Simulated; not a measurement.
# ZrB: a sublattice displacement scan

The task, for ZrB: map the energy as every Zr atom is pushed off its site.

Computed with an electronic-structure code (DFT PBE, scalar-relativistic, plane waves, PAW, unless a step's input says otherwise).

## 1. Starting point

The structure is cubic, space group Fm-3m (No. 225). The conventional cell has a = 4.650 Å, b = 4.650 Å, c = 4.650 Å, α = 90.00°, β = 90.00°, γ = 90.00°. Zr (site symmetry m-3m) is surrounded by 6 B at 2.33 Å. B (site symmetry m-3m) is surrounded by 6 Zr at 2.33 Å.

Structure file:

```
CELL_PARAMETERS angstrom
0.00000 2.32500 2.32500
2.32500 0.00000 2.32500
2.32500 2.32500 0.00000
ATOMIC_POSITIONS crystal
Zr 0.00000 0.00000 0.00000
B 0.50000 0.50000 0.50000
```

The cell is taken as given, not relaxed at this level.

## 2. The reference cell

Reference values: F = -4340.1250 eV; pressure 34.83 GPa; largest force 0.000 eV/Å; gap on the mesh none (metal). It was computed beforehand with the settings of the runs below.

## 3. The scan: a sublattice displacement scan

Every Zr atom is moved by x along the Cartesian unit vector (0.000, -0.707, -0.707); the cell and all other atoms stay fixed. Forces below are components along that vector, summed over the moved atoms.

## 4. Point x = -0.500 Å

input.yaml

```yaml
crystal:
  lattice:
    - [0.0, 2.325, 2.325]
    - [2.325, 0.0, 2.325]
    - [2.325, 2.325, 0.0]
  atoms:
    - { symbol: Zr, position: [0.1520659744, 0.0, 0.0] }
    - { symbol: B, position: [0.5, 0.5, 0.5] }
basis:
  ecutwfc: 420
kpoints:
  mp_grid: { grid: [18, 18, 18] }
hamiltonian:
  xc: pbe
scf:
  occupations: { method: gaussian, width: 0.15 }
output:
  forces: true
  stress: true
  eigenvalues: true
```

Started as:

```
> dft run input.yaml --threads 1 --pin off --max-ram 2560MiB --backend cpu --events-out ev --progress --plain --runs-dir out
```

What it wrote (excerpt; [...] marks lines left out):

```text
Warning: RAYON_NUM_THREADS=1 ignored (pool sized by the plan → 1); use --threads N
[...]
Pseudopotentials: kind: paw
Pseudopotential: Zr, paw, valence charge 12, recommended cutoff 420 eV (normal), Zr.paw
Pseudopotential: B, paw, valence charge 3, recommended cutoff 420 eV (normal), B.paw
Functional definition: PBE
[...]
Crystal: 2 atoms, lattice volume = 25.136 Å³
Basis set: ecut = 420 eV, 531 PW (Γ), exchange–correlation on 48×48×48 points (8 copies of the dense FFT grid, shifted against one another)
Bands: 12, of which v1, the nominal top of the filled ones, is band 8 counted from 1 (7 counted from 0)
Symmetry: 4 space group operations
Space group: Imm2 (ITA 44), of the structure as read, at distance tolerance 2.9e-5 Å
k-points: 865 of 5832 (time reversal used)
[...]
SCF iter   1: F=—  HF=-4338.732033 eV  |F-HF|=—  |Δ(HF+E_count)|=         —  Δρ=6.05e-3  dr2=6.40e-3  ethr=1.77e-3  ⟨swp⟩=5.0  Hψ=52973  notcnv=0
[...]
SCF iter   6: F=-4338.732000 eV  HF=-4338.732000 eV  |F-HF|=5.31e-9  |Δ(HF+E_count)|=   3.23e-7  Δρ=8.75e-6  dr2=1.10e-8  ethr=6.67e-10  ⟨swp⟩=3.5  Hψ=43914  notcnv=0
[...]
SCF converged after 6 iterations
Free energy (F): -4338.732000 eV
[...]
E sigma→0 (E₀):  -4338.725169 eV
Entropy (-TS):   -0.013662 eV (-6.831 meV/atom)
Fermi energy:    14.801479 eV
[...]
--- Forces (eV/Å), atoms counted from 1 ---
  atom   1  Zr     0.00000000    -4.02331301    -4.02331301
  atom   2  B      0.00000000     4.02333511     4.02333511
[...]
--- Stress (GPa, compression-positive) ---
       26.310826       0.000000      -0.000000
        0.000000      60.336069     -20.615504
       -0.000000     -20.615504      60.336069
  P = ⅓ Tr σ = 48.9943 GPa (489.943 kbar)
--- Band table (eV; the first three rows and the last of 865) ---
  k-point 0: bands = ["-32.2650", "-10.2070", "-10.0460", "-9.9565", "6.4374", "14.3186", "14.8893", "15.4318", "16.3216", "18.0184", "20.6467", "22.2083"]
[...]
```

Wall time 28 s (1 thread of Arm Neoverse V1, shared host); peak memory 0.6 GiB.

## 5. x = 0.375 Å

input.yaml, as its differences from that of step 4:

```diff
@@ -6,3 +6,3 @@
   atoms:
-    - { symbol: Zr, position: [0.1520659744, 0.0, 0.0] }
+    - { symbol: Zr, position: [-0.1140494808, 0.0, 0.0] }
     - { symbol: B, position: [0.5, 0.5, 0.5] }
```

Started as:

```
> dft run input.yaml --threads 1 --pin off --max-ram 2560MiB --backend cpu --events-out ev --progress --plain --runs-dir out
```

What it wrote (excerpt; [...] marks lines left out):

```text
Warning: RAYON_NUM_THREADS=1 ignored (pool sized by the plan → 1); use --threads N
[...]
[... 4 set-up lines as earlier in the session ...]
[...]
Crystal: 2 atoms, lattice volume = 25.136 Å³
Basis set: ecut = 420 eV, 531 PW (Γ), exchange–correlation on 48×48×48 points (8 copies of the dense FFT grid, shifted against one another)
Bands: 12, of which v1, the nominal top of the filled ones, is band 8 counted from 1 (7 counted from 0)
[... 2 set-up lines as earlier in the session ...]
k-points: 865 of 5832 (time reversal used)
[...]
SCF iter   1: F=—  HF=-4339.355761 eV  |F-HF|=—  |Δ(HF+E_count)|=         —  Δρ=4.69e-3  dr2=3.69e-3  ethr=1.77e-3  ⟨swp⟩=5.0  Hψ=52572  notcnv=0
[...]
SCF iter   6: F=-4339.355595 eV  HF=-4339.355595 eV  |F-HF|=1.28e-8  |Δ(HF+E_count)|=   5.00e-7  Δρ=1.17e-5  dr2=2.10e-8  ethr=6.67e-10  ⟨swp⟩=3.7  Hψ=43467  notcnv=0
[...]
SCF converged after 6 iterations
Free energy (F): -4339.355595 eV
[...]
E sigma→0 (E₀):  -4339.349363 eV
Entropy (-TS):   -0.012464 eV (-6.232 meV/atom)
Fermi energy:    14.704538 eV
[...]
--- Forces (eV/Å), atoms counted from 1 ---
  atom   1  Zr     0.00000000     3.00555467     3.00555467
  atom   2  B      0.00000000    -3.00556649    -3.00556649
[...]
--- Stress (GPa, compression-positive) ---
       30.133755       0.000000      -0.000000
        0.000000      49.240822     -10.913113
       -0.000000     -10.913113      49.240822
  P = ⅓ Tr σ = 42.8718 GPa (428.718 kbar)
--- Band table (eV; the first three rows and the last of 865) ---
  k-point 0: bands = ["-32.2391", "-10.0865", "-10.0147", "-9.9521", "6.3574", "14.9708", "15.3029", "15.9985", "16.3936", "17.9336", "20.0034", "21.0505"]
[...]
```

Run time: 27 s. Hardware: 1 thread of Arm Neoverse V1, shared host; peak memory 0.6 GiB.

## 6. Point x = -0.250 Å

input.yaml, as its differences from that of step 5:

```diff
@@ -6,3 +6,3 @@
   atoms:
-    - { symbol: Zr, position: [-0.1140494808, 0.0, 0.0] }
+    - { symbol: Zr, position: [0.0760329872, 0.0, 0.0] }
     - { symbol: B, position: [0.5, 0.5, 0.5] }
```

Started as:

```
> dft run input.yaml --threads 1 --pin off --max-ram 2560MiB --backend cpu --events-out ev --progress --plain --runs-dir out
```

What it wrote (excerpt; [...] marks lines left out):

```text
[...]
SCF converged after 6 iterations
Free energy (F): -4339.793308 eV
[...]
E sigma→0 (E₀):  -4339.787377 eV
Entropy (-TS):   -0.011863 eV (-5.932 meV/atom)
Fermi energy:    14.621040 eV
[...]
--- Forces (eV/Å), atoms counted from 1 ---
  atom   1  Zr     0.00000000    -1.94311680    -1.94311680
  atom   2  B      0.00000000     1.94311543     1.94311543
[...]
--- Stress (GPa, compression-positive) ---
       32.571819       0.000000      -0.000000
        0.000000      41.362228      -4.478089
       -0.000000      -4.478089      41.362228
  P = ⅓ Tr σ = 38.4321 GPa (384.321 kbar)
--- Band table (eV; the first three rows and the last of 865) ---
  k-point 0: bands = ["-32.2210", "-10.0105", "-9.9846", "-9.9498", "6.2925", "15.6330", "15.7828", "16.4444", "16.6850", "17.9000", "19.2978", "19.9633"]
[...]
```

It took 28 s on 1 thread of Arm Neoverse V1, shared host; peak memory 0.6 GiB.

## 7. Point x = 0.125 Å

input.yaml, as its differences from that of step 6:

```diff
@@ -6,3 +6,3 @@
   atoms:
-    - { symbol: Zr, position: [0.0760329872, 0.0, 0.0] }
+    - { symbol: Zr, position: [-0.0380164936, 0.0, 0.0] }
     - { symbol: B, position: [0.5, 0.5, 0.5] }
```

Started as:

```
> dft run input.yaml --threads 1 --pin off --max-ram 2560MiB --backend cpu --events-out ev --progress --plain --runs-dir out
```

What it wrote (excerpt; [...] marks lines left out):

```text
[...]
SCF converged after 6 iterations
Free energy (F): -4340.044710 eV
[...]
E sigma→0 (E₀):  -4340.038573 eV
Entropy (-TS):   -0.012274 eV (-6.137 meV/atom)
Fermi energy:    14.569256 eV
[...]
--- Forces (eV/Å), atoms counted from 1 ---
  atom   1  Zr     0.00000000     0.91752464     0.91752464
  atom   2  B      0.00000000    -0.91752706    -0.91752706
[...]
--- Stress (GPa, compression-positive) ---
       34.235490       0.000000      -0.000000
        0.000000      36.452344      -1.107505
       -0.000000      -1.107505      36.452344
  P = ⅓ Tr σ = 35.7134 GPa (357.134 kbar)
--- Band table (eV; the first three rows and the last of 865) ---
  k-point 0: bands = ["-32.2081", "-9.9653", "-9.9597", "-9.9498", "6.2489", "16.2183", "16.2501", "16.4740", "17.4652", "17.9752", "18.6688", "19.0225"]
[...]
```

It took 29 s on 1 thread of Arm Neoverse V1, shared host; peak memory 0.6 GiB.

## 8. x = 0.438 Å

input.yaml, as its differences from that of step 7:

```diff
@@ -6,3 +6,3 @@
   atoms:
-    - { symbol: Zr, position: [-0.0380164936, 0.0, 0.0] }
+    - { symbol: Zr, position: [-0.1330577276, 0.0, 0.0] }
     - { symbol: B, position: [0.5, 0.5, 0.5] }
```

Started as:

```
> dft run input.yaml --threads 1 --pin off --max-ram 2560MiB --backend cpu --events-out ev --progress --plain --runs-dir out
```

What it wrote (excerpt; [...] marks lines left out):

```text
Warning: RAYON_NUM_THREADS=1 ignored (pool sized by the plan → 1); use --threads N
[...]
[... 4 set-up lines as earlier in the session ...]
[...]
Crystal: 2 atoms, lattice volume = 25.136 Å³
Basis set: ecut = 420 eV, 531 PW (Γ), exchange–correlation on 48×48×48 points (8 copies of the dense FFT grid, shifted against one another)
Bands: 12, of which v1, the nominal top of the filled ones, is band 8 counted from 1 (7 counted from 0)
[... 2 set-up lines as earlier in the session ...]
k-points: 865 of 5832 (time reversal used)
[...]
the search or the solves at the SCF's close seem to have found levels that the self-consistency loop had missed (the run counts 1). By its estimate they hold under 1e-12 electrons; where the run keeps them, the occupations were computed again with them
[...]
SCF converged after 6 iterations
Free energy (F): -4339.066600 eV
[...]
E sigma→0 (E₀):  -4339.060362 eV
Entropy (-TS):   -0.012476 eV (-6.238 meV/atom)
Fermi energy:    14.753015 eV
[...]
--- Forces (eV/Å), atoms counted from 1 ---
  atom   1  Zr     0.00000000     3.53418796     3.53418796
  atom   2  B      0.00000000    -3.53421449    -3.53421449
[...]
--- Stress (GPa, compression-positive) ---
       28.522082       0.000000      -0.000000
        0.000000      54.331241     -15.290387
       -0.000000     -15.290387      54.331241
  P = ⅓ Tr σ = 45.7282 GPa (457.282 kbar)
--- Band table (eV; the first three rows and the last of 865) ---
  k-point 0: bands = ["-32.2510", "-10.1399", "-10.0305", "-9.9548", "6.3959", "14.6413", "15.0844", "15.6981", "16.3599", "17.9708", "20.3407", "21.6325"]
[...]
```

It took 40 s on 1 thread of Arm Neoverse V1, shared host; peak memory 0.61 GiB.

## 9. Point x = 0.312 Å

input.yaml, as its differences from that of step 8:

```diff
@@ -6,3 +6,3 @@
   atoms:
-    - { symbol: Zr, position: [-0.1330577276, 0.0, 0.0] }
+    - { symbol: Zr, position: [-0.095041234, 0.0, 0.0] }
     - { symbol: B, position: [0.5, 0.5, 0.5] }
```

Started as:

```
> dft run input.yaml --threads 1 --pin off --max-ram 2560MiB --backend cpu --events-out ev --progress --plain --runs-dir out
```

What it wrote (excerpt; [...] marks lines left out):

```text
[...]
SCF converged after 6 iterations
Free energy (F): -4339.597886 eV
[...]
E sigma→0 (E₀):  -4339.591545 eV
Entropy (-TS):   -0.012682 eV (-6.341 meV/atom)
Fermi energy:    14.659102 eV
[...]
--- Forces (eV/Å), atoms counted from 1 ---
  atom   1  Zr     0.00000000     2.47748449     2.47748449
  atom   2  B      0.00000000    -2.47748047    -2.47748047
[...]
--- Stress (GPa, compression-positive) ---
       31.455262       0.000000      -0.000000
        0.000000      44.944166      -7.308713
       -0.000000      -7.308713      44.944166
  P = ⅓ Tr σ = 40.4479 GPa (404.479 kbar)
--- Band table (eV; the first three rows and the last of 865) ---
  k-point 0: bands = ["-32.2296", "-10.0446", "-9.9996", "-9.9504", "6.3226", "15.3032", "15.5379", "16.3281", "16.4217", "17.9084", "19.6507", "20.4919"]
[...]
```

Run time: 28 s. Hardware: 1 thread of Arm Neoverse V1, shared host; peak memory 0.6 GiB.

## 10. Point x = 0.188 Å

input.yaml, as its differences from that of step 9:

```diff
@@ -6,3 +6,3 @@
   atoms:
-    - { symbol: Zr, position: [-0.095041234, 0.0, 0.0] }
+    - { symbol: Zr, position: [-0.0570247404, 0.0, 0.0] }
     - { symbol: B, position: [0.5, 0.5, 0.5] }
```

Started as:

```
> dft run input.yaml --threads 1 --pin off --max-ram 2560MiB --backend cpu --events-out ev --progress --plain --runs-dir out
```

What it wrote (excerpt; [...] marks lines left out):

```text
[...]
SCF converged after 7 iterations
Free energy (F): -4339.941784 eV
[...]
E sigma→0 (E₀):  -4339.936071 eV
Entropy (-TS):   -0.011426 eV (-5.713 meV/atom)
Fermi energy:    14.593600 eV
[...]
--- Forces (eV/Å), atoms counted from 1 ---
  atom   1  Zr     0.00000000     1.41807494     1.41807494
  atom   2  B      0.00000000    -1.41805479    -1.41805479
[...]
--- Stress (GPa, compression-positive) ---
       33.541685       0.000000      -0.000000
        0.000000      38.497347      -2.509417
       -0.000000      -2.509417      38.497347
  P = ⅓ Tr σ = 36.8455 GPa (368.455 kbar)
--- Band table (eV; the first three rows and the last of 865) ---
  k-point 0: bands = ["-32.2138", "-9.9842", "-9.9708", "-9.9496", "6.2677", "15.9458", "16.0267", "16.4618", "17.0654", "17.9173", "18.9624", "19.4703"]
[...]
```

Wall time 28 s (1 thread of Arm Neoverse V1, shared host); peak memory 0.6 GiB.

## 11. At x = 0.062 Å

input.yaml, as its differences from that of step 10:

```diff
@@ -6,3 +6,3 @@
   atoms:
-    - { symbol: Zr, position: [-0.0570247404, 0.0, 0.0] }
+    - { symbol: Zr, position: [-0.0190082468, 0.0, 0.0] }
     - { symbol: B, position: [0.5, 0.5, 0.5] }
```

Started as:

```
> dft run input.yaml --threads 1 --pin off --max-ram 2560MiB --backend cpu --events-out ev --progress --plain --runs-dir out
```

What it wrote (excerpt; [...] marks lines left out):

```text
Warning: RAYON_NUM_THREADS=1 ignored (pool sized by the plan → 1); use --threads N
[...]
[... 4 set-up lines as earlier in the session ...]
[...]
Crystal: 2 atoms, lattice volume = 25.136 Å³
Basis set: ecut = 420 eV, 531 PW (Γ), exchange–correlation on 48×48×48 points (8 copies of the dense FFT grid, shifted against one another)
Bands: 12, of which v1, the nominal top of the filled ones, is band 8 counted from 1 (7 counted from 0)
[... 2 set-up lines as earlier in the session ...]
k-points: 865 of 5832 (time reversal used)
[...]
SCF iter   1: F=—  HF=-4340.105581 eV  |F-HF|=—  |Δ(HF+E_count)|=         —  Δρ=3.05e-3  dr2=2.17e-3  ethr=1.77e-3  ⟨swp⟩=5.0  Hψ=52042  notcnv=0
[...]
SCF iter   6: F=-4340.105079 eV  HF=-4340.105079 eV  |F-HF|=2.16e-8  |Δ(HF+E_count)|=   8.69e-8  Δρ=1.22e-5  dr2=3.34e-8  ethr=6.67e-10  ⟨swp⟩=4.7  Hψ=35427  notcnv=0
[...]
SCF converged after 6 iterations
Free energy (F): -4340.105079 eV
[...]
E sigma→0 (E₀):  -4340.098843 eV
Entropy (-TS):   -0.012472 eV (-6.236 meV/atom)
Fermi energy:    14.557090 eV
[...]
--- Forces (eV/Å), atoms counted from 1 ---
  atom   1  Zr     0.00000000     0.45229496     0.45229496
  atom   2  B      0.00000000    -0.45228370    -0.45228370
[...]
--- Stress (GPa, compression-positive) ---
       34.672563       0.000000      -0.000000
        0.000000      35.235153      -0.271641
       -0.000000      -0.271641      35.235153
  P = ⅓ Tr σ = 35.0476 GPa (350.476 kbar)
--- Band table (eV; the first three rows and the last of 865) ---
  k-point 0: bands = ["-32.2049", "-9.9542", "-9.9529", "-9.9504", "6.2376", "16.4120", "16.4183", "16.4811", "17.8815", "18.0972", "18.4574", "18.6365"]
[...]
```

It took 26 s on 1 thread of Arm Neoverse V1, shared host; peak memory 0.6 GiB.

## 12. All points together

Collected from the runs (energy zero: the undisturbed cell):

```tsv
x (Å)	ΔE (meV/cell)	force on the moved atoms (eV/Å)	pressure (GPa)
-0.500	1393.0	5.690	49.0
-0.250	331.7	2.748	38.4
0.000	0.0	0.000	34.8
0.062	20.0	-0.640	35.0
0.125	80.3	-1.298	35.7
0.188	183.2	-2.005	36.8
0.312	527.1	-3.504	40.4
0.375	769.4	-4.251	42.9
0.438	1058.4	-4.998	45.7
```

Not run, since symmetry makes them alike: 0.500 repeats -0.500, -0.375 repeats 0.375, 0.250 repeats -0.250, -0.125 repeats 0.125. Energy, pressure and gap are the same there.

## 13. Results

| quantity | value |
| --- | --- |
| force constant along x, from the points at -0.250, 0 and 0.062 Å | 10.39 eV/Å² |

In words: Near the site the force constant is 10.39 eV/Å². The step of 0.25 Å is wide, so anharmonic terms mix in. No sampled point lies below the undisturbed cell.
